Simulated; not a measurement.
Ge2Mo:

```xyz
3
Lattice="-1.6601 1.6601 4.0932 1.6601 -1.6601 4.0932 1.6601 1.6601 -4.0932" Properties=species:S:1:pos:R:3 pbc="T T T"
Mo    0.0000    0.0000    0.0000
Ge    0.0000    0.0000    2.7697
Ge    0.0000    0.0000    5.4167
```

The cell comes from a database or a generator and needn't be the stable form of this composition.

Base run:

- Program: an electronic-structure code
- Functional: PBEsol
- Potentials or basis: all-electron LAPW, scalar-relativistic
- Cutoff: 239 eV
- Density cutoff: 954 eV
- Basis error allowed: 0.002 eV/atom
- k mesh: 11 × 11 × 11
- Occupations: fermi-dirac, width 0.05 eV
- Spin: no spin polarisation

Its results: pressure -2.3 GPa.

Task: After a change of settings the same cell gave: pressure -0.1 GPa. Which change was it?
A. potentials or basis from all-electron LAPW, scalar-relativistic to all-electron PAW datasets made for the crystal
B. basis error allowed from 0.002 eV/atom to 0.001 eV/atom
C. functional from PBEsol to r2SCAN
D. functional from PBEsol to LDA

Result: C.

Not every run made on this cell is shown here.

Cost: 8 timed runs behind this (inputs of 3 atoms) took 9.9 to 41 s of wall time each (median 31 s), on 2 threads of various Arm Neoverse and Intel Xeon processors. The hosts were shared with other jobs. The program was a development build.
